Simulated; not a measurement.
The system is Ti2Pd.

```xyz
3
Lattice="-1.5450 1.5450 5.0270 1.5450 -1.5450 5.0270 1.5450 1.5450 -5.0270" Properties=species:S:1:pos:R:3 pbc="T T T"
Pd    0.0000    0.0000    0.0000
Ti    0.0000    0.0000    6.6356
Ti    0.0000    0.0000    3.4184
```

- Program: an electronic-structure code
- Task: single point
- Functional: PBE
- Potentials or basis: all-electron LAPW, scalar-relativistic
- Cutoff: 261 eV (chosen from the basis error)
- Basis error allowed: 0.001 eV/atom
- k mesh: 12 × 12 × 12
- Occupations: fermi-dirac, width 0.05 eV
- Spin: no spin polarisation

On this cell: pressure 2.6 GPa; largest force 0.731 eV/Å; band gap on the k mesh none (metal or under the smearing width).

The same run follows on a disturbed copy (atoms moved at random, drawn with an rms of 0.05 Å):

```
CELL_PARAMETERS angstrom
-1.54500 1.54500 5.02700
1.54500 -1.54500 5.02700
1.54500 1.54500 -5.02700
ATOMIC_POSITIONS crystal
Pd 0.99217 0.98441 0.98463
Ti 0.66992 0.66498 0.01536
Ti 0.33738 0.35113 0.00875
```

Task: What changes?

Result: The energy (extrapolated to zero smearing) moves by +6.6 meV/atom; pressure 2.8 GPa; largest force 0.902 eV/Å; band gap on the k mesh none (metal or under the smearing width).

Forces on the atoms (eV/Å):
```
Pd   0.284  0.101  0.221
Ti  -0.036 -0.247  0.634
Ti  -0.249  0.146 -0.855
```

Stress tensor (GPa, compression positive):
```
3.19 0.03 0.00
0.03 3.22 0.33
0.00 0.33 1.99
```

Timing: of two timed runs behind this (PBE single point; inputs of 3 atoms), the shorter needed 14 s of wall time and the longer 2.3 min, on 2 threads of AMD EPYC 9R45 (Zen 5). Launch command: `dft run input.yaml --threads 2 --pin off --max-ram 6144MiB --backend cpu --events-out ev --progress --plain --runs-dir out`. The hosts were shared with other jobs. The program was a development build.
